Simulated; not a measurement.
GaSb: opening a crack plane

GaSb, F-43m, a = 6.214 Å. The program: PBE, PAW, 420 eV, Γ-centred 16×16×6 mesh on 6 atoms, Gaussian smearing 0.15 eV; no spin polarisation. One cut on (1-11) per cell of 6 atoms is opened rigidly by x, between planes of Sb and Ga that stand 2.69 Å apart; y is the energy per area (16.719 Å², 1 eV/Å² = 16.02 J/m²).

| x (Å) | y (J/m²) |
| --- | --- |
| 0.00 | 0.000 |
| 0.25 | 0.110 |
| 0.50 | 0.331 |
| 1.00 | ? |
| 1.50 | 1.112 |
| 2.00 | 1.292 |
| 3.00 | 1.412 |
| 4.50 | 1.441 |
| 6.00 | 1.448 |

**Question.** Fit the universal binding curve y = W[1 − (1 + x/l) e^(−x/l)] to the other rows, give the peak stress, and predict the missing value.

**Answer.** Least squares gives W = 1.45 J/m² and l = 0.540 Å. The stress dy/dx peaks at x = l with W/(e l) = 9.9 GPa, for rigid faces. At x = 1.00: x/l = 1.852, y = 0.801 J/m². The run gave 0.789 J/m², so the fit is 0.012 J/m² too high, within twice the rms miss on the fitted rows (0.007 J/m²).

Cost: 10 runs of about 19 core-minutes in all, on Intel Xeon Platinum 8488C (Sapphire Rapids) (shared hosts).